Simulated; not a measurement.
# Nb3Si, space group Pm-3m: a convergence test of the plane-wave cutoff

Computed with the program's Python interface.

Notebook, run cell by cell (the value of a cell's last expression is shown):

In [1]:
```python
import csv
import warnings

import dft as az
```

In [2]:
```python
warnings.simplefilter("ignore", az.DeckWarning)
```

In [3]:
```python
nb3si = (
    az.Lattice.cubic(4.22)
    .space_group(221)
    .atom("Nb", (0.0, 0.5, 0.5))
    .atom("Si", (0.0, 0.0, 0.0))
)
```

In [4]:
```python
nb3si.resolved().tree()["lattice"]
```
Out [4]:
```text
((4.22, 0.0, 0.0), (2.584004746200915e-16, 4.22, 0.0),
 (2.584004746200915e-16, 2.584004746200915e-16, 4.22))
```

In [5]:
```python
calculation = nb3si.calculation()
calculation = calculation.functional(az.Functional.LDA)
calculation = calculation.kpoints(3, 3, 3, center="monkhorst-pack").occupations(az.OccupationsMethod.GAUSSIAN, width=0.15)
calculation = calculation.eigensolver("auto")
calculation = calculation.scf(lower_state_search="light", self_checks="low")
```

In [6]:
```python
rows = []
for value in [300, 350, 400, 450]:
    rep = calculation.basis(value).run(threads=1).report
    rows.append((value, rep["free_energy_ev"] / len(rep["lattice"]["sites"]), rep["n_iterations"], rep["n_pw"]))

with open("ecut.csv", "w", newline="") as handle:
    writer = csv.writer(handle)
    writer.writerow(["cutoff (eV)", "F/atom (eV)", "iterations", "plane waves"])
    writer.writerows([round(v, 5) if isinstance(v, float) else v for v in row] for row in rows)
```

In [7]:
```python
# the last row is the reference
for row in rows[:-1]:
    shift = 1000 * (row[1] - rows[-1][1])
    print(f"{row[0]}: {shift:+.2f} meV/atom" + ("  (within 1 meV)" if abs(shift) < 1 else ""))
```
```text
300: +42.65 meV/atom
350: +4.57 meV/atom
400: +0.35 meV/atom  (within 1 meV)
```

File `ecut.csv` afterwards:
```csv
cutoff (eV),F/atom (eV),iterations,plane waves
300,-3484.15717,6,895
350,-3484.19524,6,1141
400,-3484.19947,6,1357
450,-3484.19982,6,1647
```

From 400 eV on it stays within 1 meV an atom of the value at 450 eV; the first row (300 eV) is off by 42.6 meV and the last but one by 0.35 meV. The energy falls steadily, as expected when plane waves are added.

Reading the output:
- For a metal this mesh is far too coarse, so the numbers only illustrate the procedure.
- The structure is a deposited one; some such entries were measured under pressure or heat, so a shift against it needn't be the functional's error alone.
- Shifts are counted from the last row, which is itself no proven limit.
- The script silences the warnings on its input, which a real study should read.
- Wall time of the script: 2.4 s on 1 thread of Arm Neoverse V1, on a shared host, peak memory 0.34 GiB.

(Lines on the test bed's own set-up are left out of the output.)
